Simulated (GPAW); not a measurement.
# TiSi in GPAW: the effect of strain uniaxial z

TiSi:

```xyz
2
Lattice="3.7989 0.0000 0.0000 0.0000 1.8067 2.0539 0.0000 -1.8067 2.0539" Properties=species:S:1:pos:R:3 pbc="T T T"
Ti    0.0000    0.0000    0.1842
Si    1.8995    0.0000    2.2867
```

The cell comes from a database or a generator and needn't be the stable form of this composition.

Alike in all runs:

| Quantity | Value |
| --- | --- |
| Program | GPAW 26.7.0 |
| Task | single point |
| Functional | PBEsol |
| Potentials or basis | PAW data sets generated in the run's folder for this functional |
| Cutoff | 600 eV |
| Basis | pw |
| k mesh | 7 × 10 × 10 |
| Occupations | fermi-dirac, width 0.05 eV |
| Spin | no spin polarisation |
| Maxiter | 150 |

**Question.** One run gave: pressure -4.3 GPa; largest force 0.04 eV/Å. Which strain uniaxial z did it use?
A. -0.04
B. -0.01
C. 0
D. 0.01
E. 0.02

**Answer.** C.

```tsv
strain uniaxial z	pressure (GPa)	largest force (eV/Å)
-0.04	0.4	0.07
-0.02	-2.0	0.06
-0.01	-3.2	0.05
0	-4.3	0.04
0.01	-5.3	0.04
0.02	-6.3	0.03
0.04	-7.8	0.01
```

Caveats: the density grid can change from cell to cell, which puts small steps into energies and stress.

Time and hardware: 7 timed runs behind this (PBEsol single point; inputs of 2 atoms) took 18 to 25 s of wall time each (median 18 s), on one thread of Intel Xeon 6975P-C (Granite Rapids). The hosts were shared with other jobs.
